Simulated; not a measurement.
**AgI: stress in a strained cell**

AgI is deformed so: zz strain of +1 %. What stress and forces result, by LAPW, PAW and all-electron datasets made for the crystal?

Method: DFT PBE, scalar-relativistic.

### Step 1. The structure to begin with

It takes space group P4/nmm (No. 129, tetragonal). The conventional cell has a = 4.580 Å, b = 4.580 Å, c = 6.000 Å, α = 90.00°, β = 90.00°, γ = 90.00°. Ag (site symmetry -4m2) is surrounded by 4 I at 2.91 Å and 4 Ag at 3.24 Å. I (site symmetry 4mm) has 4 Ag at 2.91 Å as nearest neighbours.

Structure file:

```xyz
4
Lattice="4.5800 0.0000 0.0000 0.0000 4.5800 0.0000 0.0000 0.0000 6.0000" Properties=species:S:1:pos:R:3 pbc="T T T"
Ag    0.0000    0.0000    0.0000
Ag    2.2900    2.2900    0.0000
I     2.2900    0.0000    1.8000
I     0.0000    2.2900    4.2000
```

Atoms are numbered in the order of the input: Ag1, Ag2, I3, I4.

### Step 2. The deformed structure

Space group P4/nmm before, P4/nmm after.

### Step 3. Full-potential LAPW

Input file input.yaml:

```yaml
crystal:
  lattice:
    - [4.58, 0.0, 0.0]
    - [0.0, 4.58, 0.0]
    - [0.0, 0.0, 6.06]
  atoms:
    - { symbol: Ag, position: [0.0, 0.0, 0.0] }
    - { symbol: Ag, position: [0.5, 0.5, 0.0] }
    - { symbol: I, position: [0.5, 0.0, 0.3] }
    - { symbol: I, position: [0.0, 0.5, 0.7] }
kpoints:
  mp_grid: { grid: [5, 5, 4] }
  band_path:
    path:
      - [0.0, 0.0, 0.0]
      - [0.0, 0.5, 0.0]
      - [0.5, 0.5, 0.0]
      - [0.0, 0.0, 0.0]
      - [0.0, 0.0, 0.5]
      - [0.0, 0.5, 0.5]
      - [0.5, 0.5, 0.5]
      - [0.0, 0.0, 0.5]
      - [0.0, 0.5, 0.0]
    npoints: 5
scf:
  occupations: { method: fermi_dirac, width: 0.01 }
hamiltonian:
  xc: pbe
  pseudopotentials: { kind: all_electron, lapw: { basis_error: 0.001 } }
output:
  forces: true
  stress: true
  eigenvalues: true
```

Started as:

```bash
$ dft run input.yaml --threads 1 --pin off --max-ram 4096MiB --backend cpu --events-out ev --progress --plain --runs-dir out
```

Standard output:

```text
LAPW: plane waves up to 7.689 Å⁻¹, error target 1.0e-3 eV per atom; small_component_spin mean_spin; Ag in spheres of 1.486 Å, 19 of its electrons in bands, Dirac shells []; I in spheres of 1.438 Å, 25 of its electrons in bands, Dirac shells []
Engine: dft
Pseudopotentials: kind: all_electron
Pseudopotential: Ag, LAPW, valence charge 19, Koelling and Harmon's equation, gaussian nucleus
Pseudopotential: I, LAPW, valence charge 25, Koelling and Harmon's equation, gaussian nucleus
Functional definition: PBE
  parameter kappa = 0.804
  parameter beta = 0.06672455060314922
  exchange = pbe_x(kappa = kappa, mu = beta*pi^2/3)
  correlation = pbe_c(beta = beta)
Crystal: 4 atoms, lattice volume = 127.117 Å³
Basis set: ecut = 225.23107203515883 eV, 1007 PW (Γ), exchange–correlation at level 2
Bands: 53, of which v1, the nominal top of the filled ones, is band 44 counted from 1 (43 counted from 0)
Symmetry: 16 space group operations
Space group: P4/nmm (ITA 129), of the structure as read, at distance tolerance 5.0e-5 Å
k-points: 18 of 100
Non-local potential: Ag, projectors of the file, none
Non-local potential: I, projectors of the file, none
Initial density: superposition of atomic densities (chi_scale 0.1, normalization cell, long waves kept (reshape's long-wave potential 0.11 eV rms))
Initial wavefunctions: plane waves of lowest kinetic energy (no species holds an atomic orbital)
Functional: x = pbe(κ = 0.804, μ = 0.2195149727645171), c = pbe(β = 0.06672455060314922)
iter 1 solved again at ethr=3.64e-4 eV; its pass at ethr=1.00e-1 eV (dr2=3.20e-1 eV) is discarded
SCF iter   1: F=—  HF=-676597.506859 eV  |F-HF|=—  |Δ(HF+E_count)|=         —  Δρ=1.09e-2  dr2=3.22e-1  ethr=3.64e-4  ⟨swp⟩=3.0  Hψ=6188  notcnv=0
preconditioner: auto → Resta (q_TF=auto, 2.566 Å⁻¹)  ε∞=5.1  [insulator: Δε(μ)=1.199 eV  Ē_g=9.724 eV  σ=0.010 eV  W_gap=1.00  n_scr=36 (ndim 8)  ℏωp=19.8 eV  f_vac=0.188  D(μ)=0.00/eV (n_scr^D=0)  ε∞_Penn≈5.1]
SCF iter   2: F=—  HF=-676597.333608 eV  |F-HF|=—  |Δ(HF+E_count)|=   1.73e-1  Δρ=4.56e-3  dr2=5.19e-2  ethr=3.64e-4  ⟨swp⟩=3.1  Hψ=3075  notcnv=0
SCF iter   3: F=—  HF=-676597.297347 eV  |F-HF|=—  |Δ(HF+E_count)|=   3.63e-2  Δρ=4.08e-3  dr2=3.86e-2  ethr=5.89e-5  ⟨swp⟩=2.3  Hψ=2943  notcnv=0
SCF iter   4: F=—  HF=-676597.293452 eV  |F-HF|=—  |Δ(HF+E_count)|=         —  Δρ=1.38e-3  dr2=5.07e-3  ethr=4.39e-5  ⟨swp⟩=2.0  Hψ=2934  notcnv=0
the basis was enlarged: its passes take 66.1 KiB over the memory plan, 1 of 1 planned eigensolver slots
iter 5 solved again at ethr=2.41e-7 eV; its pass at ethr=5.76e-6 eV (dr2=2.12e-4 eV) is discarded
SCF iter   5: F=—  HF=-676597.293902 eV  |F-HF|=—  |Δ(HF+E_count)|=   4.50e-4  Δρ=2.74e-4  dr2=2.12e-4  ethr=2.41e-7  ⟨swp⟩=2.0  Hψ=4878  notcnv=0
SCF iter   6: F=—  HF=-676597.294079 eV  |F-HF|=—  |Δ(HF+E_count)|=   1.77e-4  Δρ=1.30e-4  dr2=4.32e-5  ethr=2.41e-7  ⟨swp⟩=3.0  Hψ=2910  notcnv=0
SCF iter   7: F=—  HF=-676597.294128 eV  |F-HF|=—  |Δ(HF+E_count)|=   4.91e-5  Δρ=4.14e-5  dr2=4.93e-6  ethr=4.91e-8  ⟨swp⟩=3.0  Hψ=2923  notcnv=0
SCF iter   8: F=—  HF=-676597.294139 eV  |F-HF|=—  |Δ(HF+E_count)|=   1.14e-5  Δρ=1.74e-5  dr2=1.14e-6  ethr=5.60e-9  ⟨swp⟩=3.0  Hψ=2993  notcnv=0
SCF iter   9: F=-676597.294141 eV  HF=-676597.294141 eV  |F-HF|=8.37e-8  |Δ(HF+E_count)|=   1.18e-6  Δρ=4.94e-6  dr2=6.62e-8  ethr=1.29e-9  ⟨swp⟩=3.0  Hψ=2950  notcnv=0
SCF 1 converged in 9 iterations: F = -676597.294141 eV  dr2 = 6.62e-8
NSCF: frozen V_eff on 41 k-points
SCF converged after 9 iterations
Free energy (F): -676597.294141 eV
Harris-Foulkes:  -676597.294141 eV  (|F-HF|=8.37e-8)
Internal energy: -676597.294141 eV  (E = F + TS)
E sigma→0 (E₀):  -676597.294141 eV
Fermi energy:    9.707505 eV
--- Per-component energies (eV) ---
  E_band       = -3409.041779
  E_kinetic    = 712382.912285
  E_xc         = -18014.533919
  E_electrostatic = -1370965.672506  (all electrons and nuclei)
  E_smearing   = -0.000000  (= −TS)
  E_closure    = 0.000000  (closes the sum)
  E_atoms      = -676587.926139  (free atoms, spherical and without spin; not in F)
  Σ components = -676597.294141   (vs F -676597.294141, Δ=0.00e0)
  Basis errors (estimates in eV, not in F): energy 4.3e-4 per atom: plane waves 3.9e-4 (2.2e-4 summed), levels above the bands 0.0e0, relativity 7.8e-8, radial functions 3.8e-5, core shells 2.2e-7; eigenvalues (radial functions only) 1.1e-6; not estimated: angular momenta, meshes, grids; target (lapw.basis_error) 1.0e-3; muffin-tin radii Ag 1.486 Å, I 1.438 Å
--- Forces (eV/Å), atoms counted from 1 ---
  atom   1  Ag     0.00000000     0.00000000     0.00000000
  atom   2  Ag     0.00000000     0.00000000    -0.00000000
  atom   3  I      0.00000000     0.00000000    -0.24859639
  atom   4  I     -0.00000000     0.00000000     0.24859639
  max |Σ_I F_I| component: 0.00e0 eV/Å
--- Stress (GPa, compression-positive) ---
        0.183256       0.000000       0.000000
        0.000000       0.183256       0.000000
        0.000000       0.000000       0.513867
  P = ⅓ Tr σ = 0.2935 GPa (2.935 kbar)
--- Band table (eV; the first three rows and the last of 18) ---
  k-point 0: bands = ["-165.8191", "-165.8191", "-112.8322", "-112.8322", "-112.7985", "-112.7985", "-112.7985", "-112.7985", "-81.5434", "-81.5415", "-45.0700", "-45.0700", "-45.0504", "-45.0504", "-45.0435", "-45.0401", "-35.6168", "-35.6165", "-35.6091", "-35.6091", "-35.6085", "-35.6085", "-35.5810", "-35.5805", "-35.5796", "-35.5790", "-3.6233", "-3.0142", "4.3989", "4.9499", "5.0105", "5.0105", "5.1910", "5.6759", "5.6759", "6.2010", "6.4193", "6.4232", "6.8364", "7.2242", "7.2242", "8.3129", "9.0518", "9.0518", "10.3562", "12.5112", "13.2080", "14.3417", "14.3417", "15.3358", "17.9949", "18.2759", "18.9081"]
  k-point 1: bands = ["-165.8191", "-165.8191", "-112.8322", "-112.8322", "-112.7985", "-112.7985", "-112.7985", "-112.7985", "-81.5434", "-81.5415", "-45.0700", "-45.0700", "-45.0504", "-45.0504", "-45.0435", "-45.0401", "-35.6168", "-35.6165", "-35.6091", "-35.6091", "-35.6085", "-35.6085", "-35.5809", "-35.5806", "-35.5796", "-35.5790", "-3.5513", "-3.0954", "4.4426", "4.8643", "4.9316", "4.9316", "5.1913", "5.7440", "5.7440", "6.2118", "6.4231", "6.4270", "6.8365", "7.4280", "7.4280", "8.0661", "8.7689", "8.7689", "11.1538", "12.6750", "13.3196", "14.5195", "14.6084", "14.6084", "16.8810", "18.4452", "18.4452"]
  k-point 2: bands = ["-165.8191", "-165.8191", "-112.8322", "-112.8322", "-112.7985", "-112.7985", "-112.7985", "-112.7985", "-81.5434", "-81.5415", "-45.0700", "-45.0700", "-45.0504", "-45.0504", "-45.0435", "-45.0401", "-35.6168", "-35.6165", "-35.6092", "-35.6092", "-35.6084", "-35.6084", "-35.5808", "-35.5807", "-35.5795", "-35.5790", "-3.4341", "-3.2218", "4.5330", "4.7331", "4.8672", "4.8672", "5.1917", "5.7947", "5.7947", "6.2227", "6.4180", "6.4231", "6.8365", "7.7862", "7.7862", "7.9240", "8.3397", "8.3397", "12.2755", "12.9775", "13.1086", "13.7974", "14.9397", "14.9397", "15.8215", "17.6465", "17.6465"]
  k-point 17: bands = ["-165.8191", "-165.8191", "-112.8322", "-112.8322", "-112.7985", "-112.7985", "-112.7985", "-112.7985", "-81.5425", "-81.5423", "-45.0716", "-45.0697", "-45.0508", "-45.0490", "-45.0419", "-45.0416", "-35.6166", "-35.6166", "-35.6092", "-35.6091", "-35.6086", "-35.6086", "-35.5805", "-35.5805", "-35.5793", "-35.5793", "-3.1553", "-3.1318", "4.7855", "4.9692", "5.3103", "5.3415", "5.4267", "5.4901", "5.7777", "5.8019", "6.1428", "6.2328", "6.3228", "6.3910", "6.8177", "7.3572", "7.4867", "7.9738", "13.0080", "13.4909", "13.7560", "14.4476", "16.3770", "16.6760", "16.7227", "17.3179", "17.9897"]
```

Run time: 48 s. Hardware: 1 thread of Arm Neoverse V1, shared host; peak memory 0.41 GiB.

Read from it: pressure 0.29 GPa; gap 1.30 eV, direct at Γ; largest force 0.249 eV/Å.

### Step 4. PAW on the default files

Input file input.yaml:

```yaml
crystal:
  lattice:
    - [4.58, 0.0, 0.0]
    - [0.0, 4.58, 0.0]
    - [0.0, 0.0, 6.06]
  atoms:
    - { symbol: Ag, position: [0.0, 0.0, 0.0] }
    - { symbol: Ag, position: [0.5, 0.5, 0.0] }
    - { symbol: I, position: [0.5, 0.0, 0.3] }
    - { symbol: I, position: [0.0, 0.5, 0.7] }
kpoints:
  mp_grid: { grid: [5, 5, 4] }
scf:
  occupations: { method: fermi_dirac, width: 0.01 }
hamiltonian:
  xc: pbe
  pseudopotentials: { kind: paw }
output:
  forces: true
  stress: true
  eigenvalues: true
  efg: { contact_densities: true }
```

Started as:

```bash
$ dft run input.yaml --threads 1 --pin off --max-ram 4096MiB --backend cpu --events-out ev --progress --plain --runs-dir out
```

Standard output:

```text
Ag, I: output.efg is read without spin–orbit coupling, which moves field gradients at and beside such atoms by some per cent and up to a factor of two; PAW files take it under magnetization.noncollinear and magnetization.spin_orbit
[... 1 set-up line as earlier in the session ...]
Pseudopotentials: kind: paw
Pseudopotential: Ag, paw, valence charge 19, recommended cutoff 420 eV (normal)
Pseudopotential: I, paw, valence charge 17, recommended cutoff 420 eV (normal)
[... 5 set-up lines as earlier in the session ...]
Crystal: 4 atoms, lattice volume = 127.117 Å³
Basis set: ecut = 420 eV, 2493 PW (Γ), exchange–correlation on 64×64×90 points (8 copies of the dense FFT grid, shifted against one another)
Bands: 44, of which v1, the nominal top of the filled ones, is band 36 counted from 1 (35 counted from 0)
[... 2 set-up lines as earlier in the session ...]
k-points: 18 of 100
Non-local potential: Ag, projectors of the file, l = 0: 3, l = 1: 2, l = 2: 2, l = 3: 1
Non-local potential: I, projectors of the file, l = 0: 2, l = 1: 2, l = 2: 2, l = 3: 2
PAW form: soft (Blöchl's): semilocal exchange-correlation on the pseudo side does not see the compensation charge
PAW one-centre angular grid: Ag, 590 points (default); XC on 64 Gauss nodes
PAW one-centre angular grid: I, 590 points (default); XC on 64 Gauss nodes
Initial density: superposition of atomic densities (neutral atoms: chi_scale 0, normalization atom), corrected by the library's trained network
Initial wavefunctions: pseudopotential atomic-orbital guess
[... 1 set-up line as earlier in the session ...]
SCF iter   1: F=—  HF=-30207.845593 eV  |F-HF|=—  |Δ(HF+E_count)|=         —  Δρ=7.24e-4  dr2=5.51e-4  ethr=1.77e-3  ⟨swp⟩=8.3  Hψ=3473  notcnv=0
preconditioner: auto → Resta (q_TF=auto, 2.482 Å⁻¹)  ε∞=5.2  [insulator: Δε(μ)=1.300 eV  Ē_g=9.668 eV  σ=0.010 eV  W_gap=1.00  n_scr=28 (ndim 8)  ℏωp=19.8 eV  f_vac=0.148  D(μ)=0.00/eV (n_scr^D=0)  ε∞_Penn≈5.2]
SCF iter   2: F=—  HF=-30207.846562 eV  |F-HF|=—  |Δ(HF+E_count)|=   9.69e-4  Δρ=4.63e-4  dr2=3.29e-4  ethr=7.65e-7  ⟨swp⟩=3.0  Hψ=1948  notcnv=0  defer=45
SCF iter   3: F=—  HF=-30207.846717 eV  |F-HF|=—  |Δ(HF+E_count)|=   1.56e-4  Δρ=2.04e-4  dr2=5.03e-5  ethr=4.57e-7  ⟨swp⟩=2.0  Hψ=1124  notcnv=0  defer=27
automatic band count: iteration 3 solves 43 bands in place of 44: the levels show a gap, and the empty bands left out lie too high to hold charge; the band table lists the bands solved (type scf.n_extra_bands for more)
SCF iter   4: F=—  HF=-30207.846805 eV  |F-HF|=—  |Δ(HF+E_count)|=   8.79e-5  Δρ=4.43e-5  dr2=1.94e-6  ethr=6.99e-8  ⟨swp⟩=2.0  Hψ=1156  notcnv=0  defer=27
SCF iter   5: F=—  HF=-30207.846809 eV  |F-HF|=—  |Δ(HF+E_count)|=   3.55e-6  Δρ=2.13e-5  dr2=6.44e-7  ethr=2.69e-9  ⟨swp⟩=2.0  Hψ=1251  notcnv=0  defer=27
SCF iter   6: F=-30207.846809 eV  HF=-30207.846809 eV  |F-HF|=3.51e-8  |Δ(HF+E_count)|=   4.09e-7  Δρ=3.82e-6  dr2=2.56e-8  ethr=1.39e-10  ⟨swp⟩=8.1  Hψ=3767  notcnv=0
SCF 1 converged in 6 iterations: F = -30207.846809 eV  dr2 = 2.56e-8
SCF converged after 6 iterations
Free energy (F): -30207.846809 eV
Harris-Foulkes:  -30207.846809 eV  (|F-HF|=3.51e-8)
Internal energy: -30207.846809 eV  (E = F + TS)
E sigma→0 (E₀):  -30207.846809 eV
Fermi energy:    8.303131 eV
--- Per-component energies (eV) ---
  E_band       = -1493.055550
  E_kinetic    = 1432.352190
  E_local      = -10938.499907  (includes V_loc(G=0)·N_el)
  E_nonlocal   = -16.956973
  E_hartree    = 5207.534054
  E_xc         = -622.805096
  E_vxc        = -722.768869  (∫ρ·V_xc dr)
  E_paw        = -17440.658324  (= ΣΔE_a)
  E_vpaw       = -1662.245015  (= ΣTr[D̂ρ^β])
  E_aug_tail   = 0.000639  (compensation charges beyond the density's cutoff)
  E_ewald      = -7828.813392
  E_smearing   = -0.000000  (= −TS)
  E_closure    = -0.000000  (closes the sum)
  Σ components = -30207.846809   (vs F -30207.846809, Δ=0.00e0)
--- Forces (eV/Å), atoms counted from 1 ---
  atom   1  Ag     0.00000000     0.00000000    -0.00000000
  atom   2  Ag     0.00000000     0.00000000    -0.00000000
  atom   3  I      0.00000000     0.00000000    -0.24940113
  atom   4  I      0.00000000     0.00000000     0.24940113
  max |Σ_I F_I| component: 4.34e-19 eV/Å
--- Stress (GPa, compression-positive) ---
        0.174927       0.000000       0.000000
        0.000000       0.174927       0.000000
        0.000000       0.000000       0.505270
  P = ⅓ Tr σ = 0.2850 GPa (2.850 kbar)
--- PAW observables at the nuclei: V_zz in 10²¹ V/m², potentials from the cell's mean, atoms counted from 1 ---
  atom   1  Ag V_zz =    -0.748326   η = 0.0000   by run symmetry: allowed
            electrostatic potential = -7474.749249 V   contact ρ = 948369.655827 e/Å³
  atom   2  Ag V_zz =    -0.748326   η = 0.0000   by run symmetry: allowed
            electrostatic potential = -7474.749249 V   contact ρ = 948369.655827 e/Å³
  atom   3  I  V_zz =   +12.063588   η = 0.0000   by run symmetry: allowed
            electrostatic potential = -8888.596341 V   contact ρ = 1603937.863202 e/Å³
  atom   4  I  V_zz =   +12.063588   η = 0.0000   by run symmetry: allowed
            electrostatic potential = -8888.596341 V   contact ρ = 1603937.863202 e/Å³
--- Band table (eV; the first three rows and the last of 18) ---
  k-point 0: bands = ["-82.9421", "-82.9402", "-46.4716", "-46.4716", "-46.4520", "-46.4520", "-46.4438", "-46.4404", "-37.0219", "-37.0216", "-37.0130", "-37.0130", "-37.0123", "-37.0123", "-36.9814", "-36.9810", "-36.9801", "-36.9795", "-5.0270", "-4.4180", "2.9943", "3.5456", "3.6067", "3.6067", "3.7870", "4.2721", "4.2721", "4.7980", "5.0157", "5.0193", "5.4327", "5.8202", "5.8202", "6.9079", "7.6480", "7.6480", "8.9513", "11.1064", "11.8030", "12.9362", "12.9362", "13.9305", "16.5898"]
  k-point 1: bands = ["-82.9421", "-82.9402", "-46.4716", "-46.4716", "-46.4520", "-46.4520", "-46.4438", "-46.4403", "-37.0219", "-37.0216", "-37.0130", "-37.0130", "-37.0123", "-37.0123", "-36.9813", "-36.9810", "-36.9801", "-36.9795", "-4.9550", "-4.4991", "3.0380", "3.4600", "3.5278", "3.5278", "3.7873", "4.3402", "4.3402", "4.8088", "5.0192", "5.0234", "5.4327", "6.0240", "6.0240", "6.6611", "7.3650", "7.3650", "9.7487", "11.2702", "11.9145", "13.1144", "13.2029", "13.2029", "15.4767"]
  k-point 2: bands = ["-82.9421", "-82.9402", "-46.4716", "-46.4716", "-46.4520", "-46.4520", "-46.4438", "-46.4404", "-37.0219", "-37.0216", "-37.0130", "-37.0130", "-37.0123", "-37.0123", "-36.9813", "-36.9811", "-36.9801", "-36.9795", "-4.8377", "-4.6255", "3.1284", "3.3289", "3.4634", "3.4634", "3.7876", "4.3909", "4.3909", "4.8197", "5.0143", "5.0191", "5.4327", "6.3820", "6.3820", "6.5189", "6.9359", "6.9359", "10.8700", "11.5727", "11.7038", "12.3923", "13.5344", "13.5344", "14.4175"]
  k-point 17: bands = ["-82.9413", "-82.9411", "-46.4732", "-46.4713", "-46.4524", "-46.4506", "-46.4422", "-46.4419", "-37.0217", "-37.0217", "-37.0131", "-37.0130", "-37.0125", "-37.0124", "-36.9810", "-36.9810", "-36.9798", "-36.9798", "-4.5590", "-4.5355", "3.3810", "3.5647", "3.9061", "3.9372", "4.0229", "4.0858", "4.3746", "4.3985", "4.7392", "4.8295", "4.9187", "4.9866", "5.4137", "5.9524", "6.0828", "6.5695", "11.6032", "12.0864", "12.3506", "13.0425", "14.9734", "15.2723", "15.3180"]
```

Run time: 8.1 s. Hardware: 1 thread of Arm Neoverse V1, shared host; peak memory 0.44 GiB.

Read from it: pressure 0.29 GPa; gap on the k mesh 1.30 eV; largest force 0.249 eV/Å; Vzz Ag1 -0.75 (η = 0.00), I3 12.06 (η = 0.00) (10²¹ V/m²).

(Continued in part 2 of 2.)
